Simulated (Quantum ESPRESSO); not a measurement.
# Hg (P-1) in Quantum ESPRESSO: reference runs

How does Hg come out in PBE? The cell is run as given.

Everything below comes from runs of Quantum ESPRESSO 7.5. Logs are shortened: lines on timing, memory, paths and dates and some standing lists are left out, and cuts for length are marked.

**1. The crystal as given**

The typed cell holds 2 atoms: a = 3.605 Å, b = 4.139 Å, c = 4.139 Å, α = 90.00°, β = 90.00°, γ = 90.00°.

**2. Single point, PBE**

File pw.in:

```
&CONTROL
  calculation = 'scf'
  prefix = 'pwscf'
  outdir = './tmp'
  pseudo_dir = './pseudo'
  tprnfor = .true.
  tstress = .true.
  disk_io = 'nowf'
/
&SYSTEM
  ibrav = 0
  nat = 2
  ntyp = 1
  ecutwfc = 60
  nbnd = 28
  occupations = 'smearing'
  smearing = 'fd'
  degauss = 0.00367493
/
&ELECTRONS
  conv_thr = 4d-10
  electron_maxstep = 120
  mixing_beta = 0.5
/
ATOMIC_SPECIES
Hg   200.5920 Hg_ONCV_PBE-1.0.oncvpsp.upf
CELL_PARAMETERS angstrom
   0.0000000000    0.0000000000   -3.6045160000
   0.0000000000   -4.1393900000    0.0000000000
  -4.1393900000    0.0000000000    0.0000000000
ATOMIC_POSITIONS crystal
Hg     0.4703134500    0.5740658700    0.2459101900
Hg     0.0296865500    0.9259341300    0.2540898100
K_POINTS automatic
7 7 7 0 0 0
```

Potentials or basis: SSSP 1.3 efficiency PBE.

On the command line:

```
> OMP_NUM_THREADS=1 pw.x -in pw.in > pw.out
```

pw.out:

```text
This program is part of the open-source Quantum ESPRESSO suite
     for quantum simulation of materials; please cite
         "P. Giannozzi et al., J. Phys.:Condens. Matter 21 395502 (2009);
         "P. Giannozzi et al., J. Phys.:Condens. Matter 29 465901 (2017);
         "P. Giannozzi et al., J. Chem. Phys. 152 154105 (2020);
     in publications or presentations arising from this work. More details at

     Message from routine setup:
     using ibrav=0 with symmetry is DISCOURAGED, use correct ibrav instead

     G-vector sticks info
     --------------------
     sticks:   dense  smooth     PW     G-vecs:    dense   smooth      PW
     Sum        1015    1015    295                26225    26225    4103

     Using Slab Decomposition

     bravais-lattice index     =            0
     lattice parameter (alat)  =       6.8115  a.u.
     unit-cell volume          =     416.7890 (a.u.)^3
     number of atoms/cell      =            2
     number of atomic types    =            1
     number of electrons       =        40.00
     number of Kohn-Sham states=           28
     kinetic-energy cutoff     =      60.0000  Ry
     charge density cutoff     =     240.0000  Ry
     scf convergence threshold =      4.0E-10
     mixing beta               =       0.5000
     number of iterations used =            8  plain     mixing
     Exchange-correlation= PBE
                           (   1   4   3   4   0   0   0)

     celldm(1)=   6.811548  celldm(2)=   0.000000  celldm(3)=   0.000000
     celldm(4)=   0.000000  celldm(5)=   0.000000  celldm(6)=   0.000000

     crystal axes: (cart. coord. in units of alat)
               a(1) = (   0.000000   0.000000  -1.000000 )
               a(2) = (   0.000000  -1.148390   0.000000 )
               a(3) = (  -1.148390   0.000000   0.000000 )

     reciprocal axes: (cart. coord. in units 2 pi/alat)
               b(1) = ( -0.000000 -0.000000 -1.000000 )
               b(2) = ( -0.000000 -0.870784 -0.000000 )
               b(3) = ( -0.870784 -0.000000 -0.000000 )

     PseudoPot. # 1 for Hg read from file:
     Hg_ONCV_PBE-1.0.oncvpsp.upf
     Pseudo is Norm-conserving, Zval = 20.0
     Generated using ONCVPSP code by D. R. Hamann
     Using radial grid of 1262 points,  8 beta functions with:
                l(1) =   0
                l(2) =   0
                l(3) =   1
                l(4) =   1
                l(5) =   2
                l(6) =   2
                l(7) =   3
                l(8) =   3

     atomic species   valence    mass     pseudopotential
     Hg               20.00   200.59200     Hg( 1.00)

      2 Sym. Ops., with inversion, found ( 1 have fractional translation)

   Cartesian axes

     site n.     atom                  positions (alat units)
         1        Hg     tau(   1) = (  -0.2824008  -0.6592515  -0.4703135  )
         2        Hg     tau(   2) = (  -0.2917942  -1.0633335  -0.0296865  )

     number of k points=   172  Fermi-Dirac smearing, width (Ry)=  0.0037

     Number of k-points >= 100: set verbosity='high' to print them.

     Dense  grid:    26225 G-vectors     FFT dimensions: (  36,  40,  40)

     Initial potential from superposition of free atoms

     starting charge      39.9999, renormalised to      40.0000
     Starting wfcs are   20 randomized atomic wfcs +    8 random wfcs

     Self-consistent Calculation

     iteration #  1     ecut=    60.00 Ry     beta= 0.50
     Davidson diagonalization with overlap
     ethr =  1.00E-02,  avg # of iterations =  8.0

     Threshold (ethr) on eigenvalues was too large:
     Diagonalizing with lowered threshold

     Davidson diagonalization with overlap
     c_bands:  1 eigenvalues not converged
     ethr =  7.44E-05,  avg # of iterations =  8.0

     total energy              =    -620.01206357 Ry
     estimated scf accuracy    <       0.03134834 Ry

     iteration #  2     ecut=    60.00 Ry     beta= 0.50
     Davidson diagonalization with overlap
     ethr =  7.84E-05,  avg # of iterations =  2.0

     total energy              =    -620.01812368 Ry
     estimated scf accuracy    <       0.00237845 Ry

     iteration #  3     ecut=    60.00 Ry     beta= 0.50
     Davidson diagonalization with overlap
     ethr =  5.95E-06,  avg # of iterations =  3.6

     total energy              =    -620.01832005 Ry
     estimated scf accuracy    <       0.00045385 Ry

     iteration #  4     ecut=    60.00 Ry     beta= 0.50
     Davidson diagonalization with overlap
     ethr =  1.13E-06,  avg # of iterations =  2.9

     total energy              =    -620.01837749 Ry
     estimated scf accuracy    <       0.00002301 Ry

     iteration #  5     ecut=    60.00 Ry     beta= 0.50
     Davidson diagonalization with overlap
     ethr =  5.75E-08,  avg # of iterations =  3.0

     total energy              =    -620.01838548 Ry
     estimated scf accuracy    <       0.00000216 Ry

     iteration #  6     ecut=    60.00 Ry     beta= 0.50
     Davidson diagonalization with overlap
     ethr =  5.41E-09,  avg # of iterations =  3.1

     total energy              =    -620.01838608 Ry
     estimated scf accuracy    <       0.00000114 Ry

     iteration #  7     ecut=    60.00 Ry     beta= 0.50
     Davidson diagonalization with overlap
     ethr =  2.84E-09,  avg # of iterations =  2.1

     total energy              =    -620.01838633 Ry
     estimated scf accuracy    <       0.00000002 Ry

     iteration #  8     ecut=    60.00 Ry     beta= 0.50
     Davidson diagonalization with overlap
     ethr =  5.48E-11,  avg # of iterations =  4.4

     total energy              =    -620.01838634 Ry
     estimated scf accuracy    <       0.00000001 Ry

     iteration #  9     ecut=    60.00 Ry     beta= 0.50
     Davidson diagonalization with overlap
     ethr =  3.23E-11,  avg # of iterations =  2.0

     End of self-consistent calculation

     Number of k-points >= 100: set verbosity='high' to print the bands.

     the Fermi energy is    10.6646 ev

!    total energy              =    -620.01838635 Ry
     estimated scf accuracy    <          3.8E-10 Ry
     smearing contrib. (-TS)   =      -0.00051355 Ry
     internal energy E=F+TS    =    -620.01787279 Ry

     The total energy is F=E-TS. E is the sum of the following terms:
     one-electron contribution =    -443.31362590 Ry
     hartree contribution      =     221.77273053 Ry
     xc contribution           =     -55.11857886 Ry
     ewald contribution        =    -343.35839857 Ry

     convergence has been achieved in   9 iterations

     Forces acting on atoms (cartesian axes, Ry/au):

     atom    1 type  1   force =     0.00899910    0.42390106   -0.28462581
     atom    2 type  1   force =    -0.00899910   -0.42390106    0.28462581

     Total force =     0.722198     Total SCF correction =     0.000182

     Computing stress (Cartesian axis) and pressure

          total   stress  (Ry/bohr**3)                   (kbar)     P=      298.43
  -0.00013084   0.00006524  -0.00004418          -19.25        9.60       -6.50
   0.00006524   0.00250494  -0.00180408            9.60      368.49     -265.39
  -0.00004418  -0.00180408   0.00371197           -6.50     -265.39      546.05

=------------------------------------------------------------------------------=
   JOB DONE.
=------------------------------------------------------------------------------=
```

It took 2 min on 1 thread of Intel Xeon 6975P-C (Granite Rapids), shared host; peak memory 0.31 GiB.

Results:

```yaml
Free_energy: -8435.7799 eV
Pressure: 29.8 GPa
Largest_force: 13.130 eV/Å
Band_gap_on_the_k_mesh: none (metal or under the smearing width)
```

Forces in eV/Å, atoms in the order of the input:
```
Hg    0.231  10.899  -7.318
Hg   -0.231 -10.899   7.318
```

Levels at points of the mesh, in eV from the Fermi level:
```
           k point  band 16  band 17  band 18  band 19  band 20  band 21  band 22  band 23  band 24  band 25
(0.00, 0.00, 0.00)    -6.50    -6.00    -5.92    -4.84     2.29     2.81     3.13     4.85     6.46     9.24
```

Caveat: the pressure on the cell as given is tens of GPa; forces of over 1 eV/Å show positions far from the minimum, so gaps and moduli don't describe the material at rest. Spin-orbit coupling is left out, which matters for the levels of Hg.
